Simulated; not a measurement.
Na₂H₄Pt: reading a single point

```
H Pt Na
1.0
    -2.61299    2.61299    3.37160
     2.61299   -2.61299    3.37160
     2.61299    2.61299   -3.37160
H Pt Na
4 1 2
Direct
  0.21400 0.21400 0.42800
  0.21400 0.78600 0.00000
  0.78600 0.78600 0.57200
  0.78600 0.21400 0.00000
  0.00000 0.00000 0.00000
  0.75000 0.25000 0.50000
  0.25000 0.75000 0.50000
```

Method: r2SCAN, no spin polarisation; PAW, plane waves to 500 eV, 7×7×7 Γ-centred mesh, fermi-dirac occupations (width 0.1 eV), atoms fixed.

Is the cell too large or too small?

The pressure is 3.6 GPa (compression positive), so with the atoms held at these fractions the cell would first expand; the forces are large, so a full relaxation may end otherwise. The principal stresses -1.1, 5.9, 5.9 GPa differ, so its shape would change too.

What is the band gap?

The gap is 2.54 eV, indirect (the least direct gap found is 2.56 eV). A semilocal functional usually gives too small a gap.

What is the formation energy?

-0.43 eV an atom against the elements' usual phases (free molecules for gases, crystals otherwise, with no correction for O₂ or N₂), so it is bound against them; other compounds may still compete. Relaxing would lower it.

Which atom feels the largest force, and which way?

The largest is on H1 (and as large on other atoms): 1.19 eV/Å, components (0.84, 0.84, 0.00). It makes 180° with the line to a nearest neighbour, Pt5 at 1.58 Å, pointing away from it.

Origin: a database entry at a rescaled volume. Caveats: no spin-orbit coupling, which can shift this gap by tenths of an eV; the mesh misses a band edge that the path finds.

The run behind this (7 atoms in its input) took 76 s on one thread (processor not recorded). The program was a development build.
